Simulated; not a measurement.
## InGaAs₂: a faulty run and its cure

Someone meant to compute InGaAs₂ with PBE, plane waves and PAW and wrote this input.

```yaml
crystal:
  lattice:
    - [2.1144150349, 1.2207580896, 6.9005105933]
    - [-2.1144150349, 1.2207580896, 6.9005105933]
    - [0.0, -2.4415161791, 6.9005105933]
  atoms:
    - { symbol: In, position: [0.624858, 0.624858, 0.624858] }
    - { symbol: Ga, position: [0.495604, 0.495604, 0.495604] }
    - { symbol: As, position: [0.00475, 0.00475, 0.00475] }
    - { symbol: As, position: [0.124789, 0.124789, 0.124789] }
basis:
  ecutwfc: 420
kpoints:
  mp_grid: { grid: [12, 12, 12] }
hamiltonian:
  xc: pbe
scf:
  occupations: { method: gaussian, width: 0.1 }
  max_iter: 56
output:
  forces: true
  stress: true
  eigenvalues: true
```

Command:

```bash
dft run input.yaml --threads 1 --pin off --max-ram 2560MiB --backend cpu --events-out ev --progress --plain --runs-dir out
```

Output, shortened (HF is the Harris–Foulkes energy, dr2 the density residual in eV):

```text
Pseudopotential: In, paw, valence charge 13, recommended cutoff 420 eV (normal)
Pseudopotential: Ga, paw, valence charge 13, recommended cutoff 420 eV (normal)
Pseudopotential: As, paw, valence charge 15, recommended cutoff 420 eV (normal)
Crystal: 4 atoms, lattice volume = 106.869 Å³
Basis set: ecut = 420 eV, 2093 PW (Γ), FFT grids on a1−a3, a2−a3, a3, exchange–correlation on 60×60×100 points (8 copies of the dense FFT grid, shifted against one another)
Bands: 34, of which v1, the nominal top of the filled ones, is band 28 counted from 1 (27 counted from 0)
Symmetry: 6 space group operations
Space group: R3m (ITA 160), of the structure as read, at distance tolerance 4.7e-5 Å
k-points: 189 of 1728 (time reversal used)
Initial density: superposition of atomic densities, corrected by the library's trained network
SCF iter   1: HF=-19093.682844 eV  Δρ=2.54e-3  dr2=2.70e-2
SCF iter   2: HF=-19093.677221 eV  Δρ=1.55e-3  dr2=1.11e-2
SCF iter   3: HF=-19093.675496 eV  Δρ=9.48e-4  dr2=1.64e-3
SCF iter   4: HF=-19093.674865 eV  Δρ=4.17e-4  dr2=5.84e-4
   ...
SCF iter   8: HF=-19093.674786 eV  Δρ=3.18e-5  dr2=1.47e-6
SCF iter   9: HF=-19093.674787 eV  Δρ=9.94e-6  dr2=2.47e-7
SCF iter  10: F=-19093.674787 eV  HF=-19093.674787 eV  Δρ=3.30e-6  dr2=2.61e-8
SCF 1 converged in 10 iterations: F = -19093.674787 eV  dr2 = 2.61e-8
SCF converged after 10 iterations
Free energy (F): -19093.674787 eV
E sigma→0 (E₀):  -19093.674228 eV
Entropy (-TS):   -0.001119 eV (-0.280 meV/atom)
Fermi energy:    7.414568 eV
--- Forces (eV/Å), atoms counted from 1 ---
  atom   1  In     0.00000000    -0.00000000    -0.27114344
  atom   2  Ga     0.00000000     0.00000000     0.16471797
  atom   3  As     0.00000000     0.00000000     0.32221997
  atom   4  As     0.00000000    -0.00000000    -0.21579537
--- Stress (GPa, compression-positive) ---
        0.756121       0.000000       0.000000
        0.000000       0.756121       0.000000
        0.000000       0.000000       1.144388
  P = ⅓ Tr σ = 0.8855 GPa (8.855 kbar)
```

Task: The run converged, but its numbers aren't those of the intended crystal and state. Why?

Result: The fault is two atoms' positions swapped. Two unlike atoms sit on each other's sites. The cure is the atoms on their own sites.

Mended input, as a difference (which also takes the iteration limit of the reference run):

```diff
 crystal:
   atoms:
-    - { symbol: Ga, position: [0.495604, 0.495604, 0.495604] }
+    - { symbol: Ga, position: [0.124789, 0.124789, 0.124789] }
-    - { symbol: As, position: [0.124789, 0.124789, 0.124789] }
+    - { symbol: As, position: [0.495604, 0.495604, 0.495604] }
 scf:
-  max_iter: 56
```

With the mended input the run converges and gives no gap, a pressure of -0.09 GPa. The faulty run's energy lay 135 meV per atom higher.

The mended run took 82 s on 1 thread of Arm Neoverse V1, on a shared host, peak memory 0.69 GiB.